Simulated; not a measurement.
Calculated ¹⁷O nuclear quadrupole resonance for SnO2

Cell: a Materials Project structure (computed, not necessarily an observed phase), whose atoms a relaxation with r2SCAN at fixed cell left in place.

Space group P4_2/mnm (No. 136); a = 4.7648, c = 3.2075 Å.

| site | Wyckoff | site symmetry | x | y | z |
| --- | --- | --- | --- | --- | --- |
| Sn | 2a | m.mm | 0.5000 | 0.5000 | 0.5000 |
| O | 4f | m.2m | 0.1940 | 0.8060 | 0.5000 |

One atom of each set is listed.

Computed with an electronic-structure code: DFT, r2SCAN, plane waves and PAW, scalar-relativistic, 500 eV cutoff, Γ-centred 7×7×10 k-points, Fermi–Dirac smearing 0.01 eV.

¹⁷O: I = 5/2, Q = -25.58 mb (year-2017 value). Static lattice, zero field.

(1) At which frequencies do the ¹⁷O NQR lines lie?

Answers

(1) For I = 5/2 and η = 0 the lines are 3|C_Q|/20 and twice that; η pulls their ratio below 2.

```tsv
site	atoms	V_zz (10²¹ V/m²)	C_Q (MHz)	η	line frequencies (MHz)
O	4	-10.53	6.51	0.11	0.991, 1.95
```

At O V_zz stands upright on the plane through its three neighbours (within 1°).

Without spin–orbit coupling (the program notes it for Sn) the gradients can shift by some per cent, and by up to a factor of two, as the program warns.

The relaxation (2 steps) took 82 s of wall time (82 s of CPU time) and 0.64 GiB at its peak, on 1 thread of Arm Neoverse N1 (aarch64; 36 cores open to the job, memory cap 3.0 GiB, no GPU), a shared host with a load of 0.8 a core.
